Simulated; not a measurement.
Theory: DFT PBE, scalar-relativistic, plane waves, PAW.

Cutoff 420 eV; k points 8×8×8 on the computed 4-atom cell (Γ-centred); Gaussian smearing, width 0.10 eV; no spin polarisation.

```
Y Sn
1.0
     0.00000    3.82079    3.82079
     3.82079    0.00000    3.82079
     3.82079    3.82079    0.00000
Y Sn
1 3
Direct
  0.00000 0.00000 0.00000
  0.50000 0.50000 0.50000
  0.25000 0.25000 0.25000
  0.76178 0.76178 0.73822
```

**Question.** Is this geometry at equilibrium? Which atom feels the largest force?

**Answer.** It isn't. Atom 4 (Sn) feels (0.00, 0.00, -0.20) eV/Å, 0.205 eV/Å in size.

**Question.** Give all forces and the stress.

**Answer.**
```csv
atom,Fx,Fy,Fz
Y1,0.000,0.000,0.090
Sn2,0.000,0.000,0.075
Sn3,0.000,0.000,0.039
Sn4,0.000,0.000,-0.205
```
Stress (GPa, compression positive):
```
0.29 0.11 0.00
0.11 0.29 0.00
0.00 0.00 0.19
```

Cost: the PBE single point behind this (4 atoms in its input) took 47 s on one thread (processor not recorded). Launch command: `dft run input.yaml --threads 1 --pin off --max-ram 1331MiB --backend cpu --events-out ev --progress --plain --runs-dir out`. The program was a development build.
